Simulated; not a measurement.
## MgRh under pressure: fit and missing row

MgRh, Pm-3m, a = 3.090 Å. The structure is a COD entry; whether it is the stable form wasn't checked. The program: r2SCAN, PAW, 500 eV, Γ-centred 14×14×14 mesh on 2 atoms, Gaussian smearing 0.10 eV; no spin polarisation. Cell and atoms are relaxed at each pressure, and no other structure is tried, so the rows at high pressure may lie past a change of phase.

```
V (Å³/atom) P (GPa)
     11.357    59.97
          ?    30.00
     13.423    14.93
     13.964     7.96
     14.430     3.00
     14.757     0.00
     15.120    -2.94
```

Task: Take V0 = 14.757 Å³/atom, fit the third-order Birch–Murnaghan form to the other rows, and predict the missing volume.

Result: With the Eulerian strain f = ½[(V0/V)^(2/3) − 1] and y = P/[3f(1 + 2f)^(5/2)], the form is the line y = B0 + 1.5 B0 (B0′ − 4) f. Rows (f, y): 0.09538, 135.5; 0.03260, 130.4; 0.01875, 129.1; 0.00753, 127.9; -0.00804, 126.9. Means f = 0.02924, y = 129.96; Σ(Δf)² = 0.006357, ΣΔfΔy = 0.5357; the slope is their ratio. y = 127.5 + 84.27 f GPa, so B0 = 127.5 GPa and B0′ = 4 + 2 × (84.27)/(3 × 127.5) = 4.44. P = 30.00 GPa is met at f = 0.05754 (y = 132.35), so V = V0 (1 + 2f)^(−3/2) = 12.532 Å³/atom. The run gave 12.533 Å³/atom, so the fit is 0.001 Å³/atom too low, within twice the rms miss on the fitted rows (0.0007 Å³/atom).

Timing: 7 of the runs behind this (inputs of 2 atoms) took 22 to 33 s of wall time each (median 28 s), on one thread of Arm Neoverse V1. Among them: r2SCAN cell relaxation, 33 s. Launch command: `dft run input.yaml --threads 1 --pin off --max-ram 2560MiB --backend cpu --events-out ev --progress --plain --runs-dir out`. The hosts were shared, and the program was a development build.
